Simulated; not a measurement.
## Band structure of TaN

```
CELL_PARAMETERS angstrom
2.93800 0.00000 0.00000
-1.46900 2.54438 0.00000
0.00000 0.00000 2.88300
ATOMIC_POSITIONS crystal
Ta 0.33333 0.66667 0.50000
N 0.00000 0.00000 0.00000
```

Atoms are numbered in the order listed.

The conventional cell has a = 2.938 Å, b = 2.938 Å, c = 2.883 Å, α = 90.00°, β = 90.00°, γ = 120.00°. Ta (atom 1) is surrounded by 6 N at 2.23 Å. Around N (atom 2) lie 6 Ta at 2.23 Å.

The cell is COD entry 1538016, as deposited and not checked against the literature; nothing was relaxed.

Spin–orbit coupling is left out, though it moves levels of the heavy atoms by tenths of an eV or more.

Level of theory: DFT, r2SCAN, all-electron LAPW, scalar-relativistic.

Sampling and basis: a Γ-centred 12×12×10 k mesh, Fermi–Dirac smearing of 0.02 eV, basis error target 0.5 meV/atom, no spin polarisation.

Points in fractions of the reciprocal vectors of this cell: Γ (0, 0, 0), M (0.5, 0, 0), K (0.333, 0.333, 0), A (0, 0, 0.5), L (0.5, 0, 0.5), H (0.333, 0.333, 0.5). The path runs Γ–M–K–Γ–A–L–H–A–L. Energies are in eV from the Fermi level; (×n) counts levels within 4 meV of each other, which need not be degenerate by symmetry.

(1) Metal or insulator at this level of theory?

(2) Tabulate bands 23 to 28, counted from the lowest band of the run, along the path.

## Answers

(1) No gap opens: metallic or semimetallic.

(2) 
| k (1/Å) | point | band 23 | band 24 | band 25 | band 26 | band 27 | band 28 |
| --- | --- | --- | --- | --- | --- | --- | --- |
| 0.00 | Γ | -4.89 | -4.45 | -3.21 | 2.41 | 3.67 | 3.67 |
| 0.25 |  | -4.73 | -4.17 | -3.50 | 3.09 | 3.32 | 3.71 |
| 0.49 |  | -4.33 | -4.16 | -3.59 | 2.43 | 3.82 | 3.90 |
| 0.74 |  | -4.84 | -3.88 | -3.26 | 2.36 | 3.51 | 4.38 |
| 0.99 |  | -5.33 | -3.57 | -3.48 | 3.27 | 3.36 | 5.04 |
| 1.23 | M | -5.50 | -3.66 | -3.47 | 3.18 | 4.08 | 5.39 |
| 1.38 |  | -5.50 | -4.17 | -2.93 | 2.84 | 3.91 | 4.86 |
| 1.52 |  | -5.48 | -4.78 | -2.22 | 2.22 | 3.33 | 4.12 |
| 1.66 |  | -5.47 | -5.37 | -1.39 | 1.67 | 2.51 | 3.53 |
| 1.81 |  | -5.84 | -5.47 | -0.50 | 1.32 | 1.80 | 2.98 |
| 1.95 | K | -6.03 | -5.48 | -0.03 | 1.21 | 1.52 | 2.65 |
| 2.23 |  | -5.46 | -5.40 | -1.01 | 1.30 | 1.61 | 4.12 |
| 2.52 |  | -5.05 | -4.58 | -2.31 | 1.38 | 2.52 | 4.97 |
| 2.80 |  | -4.37 | -4.33 | -3.33 | 2.06 | 3.46 | 4.17 |
| 3.09 |  | -4.69 | -4.09 | -3.59 | 3.07 | 3.43 | 3.74 |
| 3.37 | Γ | -4.89 | -4.45 | -3.21 | 2.41 | 3.67 | 3.67 |
| 3.59 |  | -4.80 | -4.80 | -2.54 | 2.59 | 2.59 | 2.78 |
| 3.81 |  | -4.58 | -4.58 | -1.26 | 1.34 | 1.34 | 3.69 |
| 4.03 |  | -4.30 | -4.30 | 0.33 | 0.43 | 0.43 | 4.54 |
| 4.25 |  | -4.09 | -4.09 | -0.03 | -0.03 | 1.74 | 3.86 |
| 4.46 | A | -4.02 | -4.02 | -0.14 | -0.14 | 2.30 | 3.55 |
| 4.71 |  | -4.27 | -4.26 | -0.82 | 0.22 | 2.98 | 3.37 |
| 4.96 |  | -4.92 | -4.85 | -1.67 | 1.26 | 3.31 | 4.04 |
| 5.20 |  | -5.70 | -5.44 | -1.77 | 2.84 | 3.65 | 4.96 |
| 5.45 |  | -6.29 | -5.85 | -1.06 | 4.16 | 4.55 | 5.71 |
| 5.70 | L | -6.51 | -5.99 | -0.57 | 4.40 | 5.43 | 6.05 |
| 5.84 |  | -7.00 | -5.52 | -0.62 | 4.42 | 5.50 | 6.07 |
| 5.98 |  | -7.40 | -4.96 | -0.71 | 4.46 | 5.54 | 6.20 |
| 6.13 |  | -7.16 | -4.53 | -0.74 | 4.54 | 5.39 | 6.50 |
| 6.27 |  | -6.97 | -4.29 | -0.66 | 4.63 | 5.16 | 6.79 |
| 6.41 | H | -6.91 | -4.22 | -0.59 | 4.68 | 5.05 | 6.91 |
| 6.70 |  | -7.09 | -4.39 | -1.07 | 4.43 | 5.20 | 6.35 |
| 6.98 |  | -7.02 | -4.61 | -1.87 | 3.84 | 3.87 | 5.33 |
| 7.27 |  | -5.61 | -4.57 | -1.89 | 1.77 | 3.35 | 4.33 |
| 7.55 |  | -4.43 | -4.26 | -0.98 | 0.35 | 3.15 | 3.34 |
| 7.84 | A | -4.02 | -4.02 | -0.14 | -0.14 | 2.30 | 3.55 |

Time and hardware: the run behind this (2 atoms in its input) needed 83 s of wall time on one thread of Intel Xeon Platinum 8259CL (Skylake/Cascade Lake), with a peak memory of 0.62 GiB. Command: `dft run input.yaml --threads 1 --pin off --max-ram 2048MiB --backend cpu --events-out ev --progress --plain --runs-dir out`. The host was shared with other jobs. The program was a development build.
